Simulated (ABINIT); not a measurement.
Runs of ABINIT 10.8.3 (patched build) on GaAs. Symmetry: P6_3mc, No. 186, hexagonal system. The conventional cell has a = 3.994 Å, b = 3.994 Å, c = 6.586 Å, α = 90.00°, β = 90.00°, γ = 120.00°. As (site symmetry 3m) is surrounded by 4 Ga at 2.45 to 2.46 Å. Ga (site symmetry 3m) has 4 As at 2.45 to 2.46 Å as nearest neighbours. Measurements of this composition are mostly on another form, of space group No. 216.

```csv
task,level,potentials or basis,k mesh,mesh quality,gap on the mesh (eV),pressure (GPa),largest force (eV/Å)
band structure,LDA-VWN,JTH PAW LDA v2.0 sp,8 × 8 × 4,not flagged,0.25,-2.4,-
single point,LDA,JTH PAW LDA v2.0,5 × 5 × 2,coarse,(c),-2.5,0.01
single point,PBEsol,JTH PAW PBE v2.0,6 × 6 × 3,not flagged,0.39,(b),0.01
band structure,LDA-Teter,JTH PAW LDA v2.0 sp,8 × 8 × 4,not flagged,0.25,-2.3,-
single point,LDA,JTH PAW LDA v2.0,3 × 3 × 2,coarse,0.21,-1.7,(a)
```

Alike in all rows: no spin polarisation; cell as given; cutoff (eV) 463; smearing fermi-dirac 0.05 eV.

Task: Estimate the missing entries.

Result: (a) 0.06; (b) -0.3; (c) 0.23.

Caveats: some runs use coarse meshes; this set keeps more shells in the core, which shifts pressures and gaps (some runs); the PAW data sets were made with another functional, which shifts forces and pressure a little (some runs).

A k mesh can miss the band edges, and the runs leave out spin-orbit coupling on As, Ga.

The runs don't all hold the same shells in valence.

Runs at the PBE level aren't shown here.

Wall time of the runs with 4 atoms in the input: LDA single point (2 runs), 14 to 24 s each; PBEsol single point, 42 s; LDA-Teter band structure, 1.8 min; LDA-VWN band structure, 1.8 min. They ran on one thread of Arm Neoverse V2. Launch command: `abinit run.abi > log 2>&1`. The times give a sense of scale, and aren't a controlled comparison. The hosts were shared, so the times are rough.
